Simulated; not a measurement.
# BiTeBr (P3m1): zero-pressure volume and bulk modulus with rPW86-PBE + rVV10

An exercise on one series of results from a longer session: the logs are not shown, and one member is left open.

Program: an electronic-structure code. Level of theory: DFT rPW86-PBE + rVV10, scalar-relativistic, plane waves, PAW. These are calculated values, not measurements.

1 further run of the same task is left out (set aside as unsound or not needed). Runs told in other sessions of the task aren't counted.

## Starting point

Symmetry: P3m1, No. 156, trigonal system. The conventional cell has a = 4.315 Å, b = 4.315 Å, c = 6.791 Å, α = 90.00°, β = 90.00°, γ = 120.00°. Around Bi (site symmetry 3m) lie 3 Te at 3.04 Å and 3 Br at 3.12 Å. Br (site symmetry 3m) has 3 Bi at 3.12 Å in its first shell of neighbours. Around Te (site symmetry 3m) lie 3 Bi at 3.04 Å.

As a file:

```cif
data_structure
_symmetry_space_group_name_H-M 'P3m1'
_symmetry_Int_Tables_number 156
_cell_length_a 4.3150
_cell_length_b 4.3150
_cell_length_c 6.7907
_cell_angle_alpha 90.000
_cell_angle_beta 90.000
_cell_angle_gamma 120.000
_cell_volume 109.50
loop_
_atom_site_label
_atom_site_type_symbol
_atom_site_symmetry_multiplicity
_atom_site_Wyckoff_symbol
_atom_site_fract_x
_atom_site_fract_y
_atom_site_fract_z
_atom_site_occupancy
Bi1 Bi 1 a 0.00000 0.00000 0.00611 1
Br1 Br 1 c 0.66667 0.33333 0.73063 1
Te1 Te 1 b 0.33333 0.66667 0.26325 1
```

An earlier run on this cell at PBE gave 0.64 GPa at 36.500 Å³/atom (6×6×4 mesh), mesh gap 1.27 eV.

The first run:

input.yaml reads:

```yaml
crystal:
  lattice:
    - [4.3150425218, 0.0, 0.0]
    - [-2.1575212609, 3.7369364423, 0.0]
    - [0.0, 0.0, 6.7906871783]
  atoms:
    - { symbol: Bi, position: [0.0, 0.0, 0.0061141685] }
    - { symbol: Br, position: [0.6666666667, 0.3333333333, 0.7306312297] }
    - { symbol: Te, position: [0.3333333333, 0.6666666667, 0.2632546018] }
basis:
  ecutwfc: 420
  ecutrho_ratio: 4
kpoints:
  mp_grid: { grid: [6, 6, 4] }
hamiltonian:
  xc: { exchange: rpw86, correlation: pbe }
  dispersion: rvv10
scf:
  occupations: { method: gaussian, width: 0.05 }
output:
  forces: true
  stress: true
  eigenvalues: true
relax:
  f_tol: 0.02
  max_steps: 40
  cell: { stress_tol: 0.2, fix: [volume] }
```

On the command line:

```sh
$ dft run input.yaml --threads 4 --pin off --max-ram 8192MiB --backend cpu --events-out ev --progress --plain --runs-dir out
```

Steps of the session up to this table: At the given cell; Stepping to 36.354 Å³/atom; Stepping to 35.229 Å³/atom; Stepping to 35.687 Å³/atom; Stepping to 35.633 Å³/atom; Volume × 0.98 of the new zero; Volume × 1.02 of the new zero; Volume × 0.96 of the new zero; Volume × 1.04 of the new zero.

One table of the session follows, with a row left open; its other results are not shown here.

It belongs to the step «Energy and pressure against volume». 

| volume (Å³/atom) | energy (meV/atom) | pressure (GPa) |
| --- | --- | --- |
| 34.207 | 5.03 | 1.22 |
| 34.920 | ? | ? |
| 35.633 | 0.00 | 0.00 |
| 36.345 | 1.12 | -0.51 |
| 37.058 | 3.93 | -0.83 |

**Question.** Estimate the row for volume (Å³/atom) = 34.920.

Worked estimate for «energy (meV/atom)». A straight line through the neighbours (34.207, 5.03) and (35.633, 0.00) gives 5.03 + (0.00 − 5.03) × (34.920 − 34.207) / (35.633 − 34.207) = 2.52; a parabola fitted to 3 rows on both sides gives 1.30.

As computed: energy (meV/atom): 1.20; pressure (GPa): 0.57. In «energy (meV/atom)» the line misses by +1.32 and the parabola by +0.10.

Cost: 10 of the runs behind this (inputs of 3 atoms) needed 6.9 to 14 s of wall time each (median 8.5 s), on 4 threads of Arm Neoverse V1. For example: PBE fixed-volume relaxation, 6.9 s. The hosts were shared, and the program was a development build.
